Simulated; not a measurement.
**Point defect: Zn vacancy in ZnS**

Computed with DFT PBE, scalar-relativistic, plane waves, PAW. Run with 420 eV cutoff, 4×3×3 k-mesh, shifted by half a step, Gaussian smearing of 0.01 eV, collinear spin.

Host crystal, relaxed:

```
Zn S
1.0
     3.84407    0.00000    0.00000
    -1.92203    3.32906    0.00000
     0.00000    0.00000    6.30464
Zn S
2 2
Cartesian
  0.0000 2.2194 0.0017
  1.9220 1.1097 3.1540
  0.0000 2.2194 2.3626
  1.9220 1.1097 5.5149
```

Supercell of 16 atoms, rows in host cell vectors: 0 0 -1; -2 -2 0; 0 2 0. Atoms relax at the host's cell, keeping the symmetry that the supercell leaves at the site. The cell is small, so energies carry finite-size errors of tenths of an eV. The host's Kohn–Sham gap is 2.08 eV.

Starting moments were lost in some runs.

Defect: Zn vacancy, charge -2.

Command:

```bash
dft run input.yaml --threads 4 --pin off --max-ram 8192MiB --backend cpu --events-out ev --progress --plain --runs-dir out
```

The input:

```yaml
crystal:
  lattice:
    - [0.0, 0.0, -6.3046430652]
    - [-3.8440669361, -6.658119241, 0.0]
    - [-3.844066936, 6.658119241, 0.0]
  atoms:
    - { symbol: Zn, position: [1.0048785805, 0.3259172811, 0.6629586406] }
    - { symbol: Zn, position: [1.0048785805, 0.8370413594, 0.1740827189] }
    - { symbol: Zn, position: [1.0048785805, 0.8370413594, 0.6629586406] }
    - { symbol: Zn, position: [0.4922669099, 0.1722069065, 0.844413813] }
    - { symbol: Zn, position: [0.4922669099, 0.1722069065, 0.3277930935] }
    - { symbol: Zn, position: [0.5030412694, 0.6666666667, 0.8333333333] }
    - { symbol: Zn, position: [0.4922669099, 0.655586187, 0.3277930935] }
    - { symbol: S, position: [0.6321933965, 0.3333333333, 0.1666666667], spin: 0.5 }
    - { symbol: S, position: [0.625861212, 0.3319258944, 0.6659629472] }
    - { symbol: S, position: [0.625861212, 0.8340370528, 0.1680741056] }
    - { symbol: S, position: [0.625861212, 0.8340370528, 0.6659629472] }
    - { symbol: S, position: [0.1236500875, 0.167394691, 0.8347893821], spin: 0.5 }
    - { symbol: S, position: [0.1236500875, 0.167394691, 0.332605309], spin: 0.5 }
    - { symbol: S, position: [0.1250616384, 0.6666666667, 0.8333333333] }
    - { symbol: S, position: [0.1236500875, 0.6652106179, 0.332605309], spin: 0.5 }
  host:
    lattice:
      - [3.8440669361, 0.0, 0.0]
      - [-1.922033468, 3.3290596205, 0.0]
      - [0.0, 0.0, 6.3046430652]
    atoms:
      - { symbol: Zn, position: [0.3333333333, 0.6666666667, 0.0002666738] }
      - { symbol: Zn, position: [0.6666666667, 0.3333333333, 0.5002666738] }
      - { symbol: S, position: [0.3333333333, 0.6666666667, 0.3747333262] }
      - { symbol: S, position: [0.6666666667, 0.3333333333, 0.8747333262] }
total_charge: -2
basis:
  ecutwfc: 420
  xc_grid: 2
kpoints:
  mp_grid: { grid: [4, 3, 3], shift: [0.5, 0.0, 0.0] }
hamiltonian:
  xc: pbe
scf:
  occupations: { method: gaussian, width: 0.01 }
output:
  forces: true
  stress: false
  eigenvalues: true
  populations: true
  charged_corrections:
    defect_position: [0.99973333, 0.33333333, 0.16666667]
    epsilon: [[9.0008, 0.0, 0.0], [0.0, 9.0008, 0.0], [0.0, 0.0, 9.6063]]
  write_density: true
  write_potential: true
  elf: true
  volumetric_format: npy
magnetization:
  spin_polarized: true
relax:
  adjacent_minimum: "off"
  f_tol: 0.025
  max_steps: 45
```

From the output:

```
Warning: RAYON_NUM_THREADS=4 ignored (pool sized by the plan → 4); use --threads N
Crystal: 15 atoms, lattice volume = 322.725 Å³
Basis set: ecut = 420 eV, 6315 PW (Γ), exchange–correlation on 90×108×108 points (8 copies of the dense FFT grid, shifted against one another)
Bands: 83, of which v1, the nominal top of the filled ones, is band 67 counted from 1 (66 counted from 0)
Symmetry: 6 space group operations
Space group: P3m1 (ITA 156), of the structure as read, at distance tolerance 6.9e-5 Å
k-points: 8 of 36 (time reversal used)
relax step   1: F+E_penalty+E_count = -30449.17809775 eV  Δ(F+E_penalty+E_count) = +0.000e0 eV  max|allowed force component| = 3.203e-1 eV/Å  Δτ_max = 0.0000 Å
relax step   2: F+E_penalty+E_count = -30449.23286704 eV  Δ(F+E_penalty+E_count) = -5.477e-2 eV  max|allowed force component| = 1.971e-1 eV/Å  Δτ_max = 0.0477 Å
relax step   3: F+E_penalty+E_count = -30449.24832962 eV  Δ(F+E_penalty+E_count) = -1.546e-2 eV  max|allowed force component| = 4.244e-2 eV/Å  Δτ_max = 0.0371 Å
relax step   4: F+E_penalty+E_count = -30449.24882355 eV  Δ(F+E_penalty+E_count) = -4.939e-4 eV  max|allowed force component| = 1.063e-2 eV/Å  Δτ_max = 0.0039 Å
SCF converged after 6 iterations
Free energy (F): -30449.248824 eV
E sigma→0 (E₀):  -30449.248824 eV
Fermi energy:    6.162032 eV
```

The relaxation gained 0.07 eV in 4 steps. It took 32 s on 4 threads of Intel(R) Xeon(R) 6975P-C (Granite Rapids), with other jobs on the host, peak memory 1.1 GiB.